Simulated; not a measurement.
Input deck for the program, then the block of the output on the nuclei.

The cell is a measured structure from the Crystallography Open Database (COD), atoms as given.

```yaml
crystal:
  lattice:
    - [5.0894994403, 2.9384238719, 3.89133]
    - [-5.0894994403, 2.9384238719, 3.89133]
    - [0.0, -5.8768477438, 3.89133]
  atoms:
    - { symbol: Te, position: [0.29112, 0.29112, 0.29112] }
    - { symbol: Te, position: [0.70888, 0.70888, 0.70888] }
    - { symbol: Te, position: [0.87742, 0.61856, 0.24499] }
    - { symbol: Te, position: [0.24499, 0.87742, 0.61856] }
    - { symbol: Te, position: [0.61856, 0.24499, 0.87742] }
    - { symbol: Te, position: [0.12258, 0.38144, 0.75501] }
    - { symbol: Te, position: [0.75501, 0.12258, 0.38144] }
    - { symbol: Te, position: [0.38144, 0.75501, 0.12258] }
    - { symbol: Mo, position: [0.95521, 0.25991, 0.08152] }
    - { symbol: Mo, position: [0.08152, 0.95521, 0.25991] }
    - { symbol: Mo, position: [0.25991, 0.08152, 0.95521] }
    - { symbol: Mo, position: [0.04479, 0.74009, 0.91848] }
    - { symbol: Mo, position: [0.91848, 0.04479, 0.74009] }
    - { symbol: Mo, position: [0.74009, 0.91848, 0.04479] }
kpoints:
  mp_grid: { grid: [5, 5, 5] }
scf:
  occupations: { method: fermi_dirac, width: 0.02 }
hamiltonian:
  xc: pbe
  pseudopotentials: { kind: paw }
output:
  forces: true
  stress: true
  populations: true
  efg: { quadrupole_moments_barn: { Mo: -0.022 }, contact_densities: true }
```

```sh
dft run input.yaml --threads 4 --pin off --max-ram 8192MiB --backend cpu --events-out ev --progress --plain --runs-dir out
```

Of the output, the block on the nuclei alone is shown; the set-up, the SCF iterations, energies, forces and stress are cut. One atom of each set with nearly equal values is shown.

```
--- PAW observables at the nuclei: V_zz in 10²¹ V/m², potentials from the cell's mean, atoms counted from 1 ---
  atom   1  Te V_zz =   -10.610729   η = 0.0000   by run symmetry: allowed
            electrostatic potential = -8651.584672 V   contact ρ = 1468742.325863 e/Å³
  atom   3  Te V_zz =   +11.145030   η = 0.8467   by run symmetry: allowed
            electrostatic potential = -8651.443717 V   contact ρ = 1468730.990233 e/Å³
  atom   9  Mo V_zz =    +3.529552   η = 0.3496   by run symmetry: allowed   C_q = -1.8776 MHz
            electrostatic potential = -6354.285758 V   contact ρ = 595253.992311 e/Å³
```

Hardware: 4 threads of Intel Xeon 6975P-C (Granite Rapids) (x86_64; 16 cores open to the job, memory cap 8.0 GiB, no GPU), a shared host with a load of 0.1 a core. Wall time 11 s, CPU time 39 s, peak memory 1.6 GiB.

The largest force is 0.3 eV/Å, so the atoms aren't at the calculated equilibrium and relaxing them would move these values. The run finds no gap above 0.1 eV (a metal, or nearly one), so the gradients can move by 10 % or more with the k-mesh. Without spin–orbit coupling the gradients at and beside Te can be off by some per cent, at some sites by more.
